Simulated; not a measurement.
input.yaml

```yaml
crystal:
  lattice:
    - [12.7, 0.0, 0.0]
    - [0.0, 12.7, 0.0]
    - [0.0, 0.0, 13.0]
  atoms:
    - { symbol: H, position: [0.5601872555, 0.4669373596, 0.5509160454] }
    - { symbol: P, position: [0.5226300633, 0.4889595195, 0.3721625264] }
    - { symbol: P, position: [0.4060996655, 0.5733565291, 0.5476071781] }
    - { symbol: "N", position: [0.5084383963, 0.5029513563, 0.501313922] }
    - { symbol: F, position: [0.3538158438, 0.4879114987, 0.6235959923] }
    - { symbol: F, position: [0.5399632036, 0.3628860796, 0.3677408023] }
    - { symbol: F, position: [0.466019423, 0.6371139204, 0.6376356945] }
    - { symbol: F, position: [0.6461841562, 0.5170059853, 0.3623643055] }
basis:
  ecutwfc: 420
kpoints:
  mp_grid: { grid: [1, 1, 1] }
hamiltonian:
  xc: pbe
  dispersion: d3bj
scf:
  occupations: { method: gaussian, width: 0.01 }
output:
  forces: true
  eigenvalues: true
relax:
  adjacent_minimum: "off"
  f_tol: 0.01
  max_steps: 60
```

Command:
```bash
dft run input.yaml --threads 8 --pin off --max-ram 16384MiB --backend cpu --events-out ev --progress --plain --runs-dir out
```

Level of theory: DFT PBE+D3(BJ), scalar-relativistic, plane waves, PAW.

Part of what the program printed, abridged (final results; tables in files aren't shown):

```
SCF converged after 6 iterations
Free energy (F): -5146.846292 eV
Harris-Foulkes:  -5146.846292 eV  (|F-HF|=3.09e-9)
Internal energy: -5146.846292 eV  (E = F + TS)
E sigma→0 (E₀):  -5146.846292 eV
Fermi energy:    -4.120663 eV
--- Per-component energies (eV) ---
  E_band       = -669.142035
  E_kinetic    = 1114.588305
  E_local      = -10121.589004  (includes V_loc(G=0)·N_el)
  E_nonlocal   = 405.095378
  E_hartree    = 4423.174476
  E_xc         = -508.189446
  E_vxc        = -614.462024  (∫ρ·V_xc dr)
  E_paw        = -2068.414144  (= ΣΔE_a)
  E_vpaw       = -299.131933  (= ΣTr[D̂ρ^β])
  E_aug_tail   = 0.007050  (compensation charges beyond the density's cutoff)
  E_ewald      = 1608.675403
  E_disp       = -0.194312  (pairwise vdW)
  E_smearing   =  0.000000  (= −TS)
--- Forces (eV/Å), atoms counted from 1 ---
  atom   1  H     -0.00142316     0.00030942    -0.00111580
  atom   2  P      0.00252149    -0.00156697     0.00175189
  atom   3  P      0.00485423    -0.00275106     0.00599654
  atom   4  N      0.00091538    -0.00205190    -0.00493540
  atom   5  F     -0.00456337     0.00120931     0.00017142
  atom   6  F     -0.00025053     0.00162934     0.00077407
  atom   7  F     -0.00160664     0.00234244    -0.00073262
  atom   8  F     -0.00041060     0.00093032    -0.00190989
--- Band table (eV) ---
  k-point 0: bands = ["-30.8193", "-30.7910", "-29.8896", "-29.8860", "-22.8092", "-16.5902", "-15.4719", "-13.5784", "-12.8489", "-12.7473", "-12.6803", "-11.5187", "-11.2955", "-10.9474", "-10.5640", "-10.3258", "-10.0954", "-9.8924", "-9.8291", "-7.7375", "-7.3142", "-6.9390", "-1.3023", "-1.0725", "-0.8342", "-0.3996", "-0.1733", "0.2593", "0.9162", "0.9560"]
--- Relaxed structure (7 steps of the walk, 7 accepted, 0 SCFs on fresh bases) ---
  F+E_penalty+E_count = -5146.84629154 eV   max|allowed force component| = 5.997e-3 eV/Å
  atoms:
    - { symbol: H, position: [0.55648546, 0.46433514, 0.54999545] }
    - { symbol: P, position: [0.52483117, 0.49008321, 0.37146738] }
    - { symbol: P, position: [0.40341785, 0.57212823, 0.54842380] }
    - { symbol: N, position: [0.50561993, 0.50126793, 0.50033064] }
    - { symbol: F, position: [0.35843204, 0.48746834, 0.62947547] }
    - { symbol: F, position: [0.53964472, 0.36440156, 0.36391995] }
    - { symbol: F, position: [0.46621304, 0.64069449, 0.63262504] }
    - { symbol: F, position: [0.64869376, 0.51674331, 0.36709869] }
```

The relaxation met its thresholds.

The run took 11 s on 8 threads of Arm Neoverse V1 (shared host), peak memory 1.2 GiB.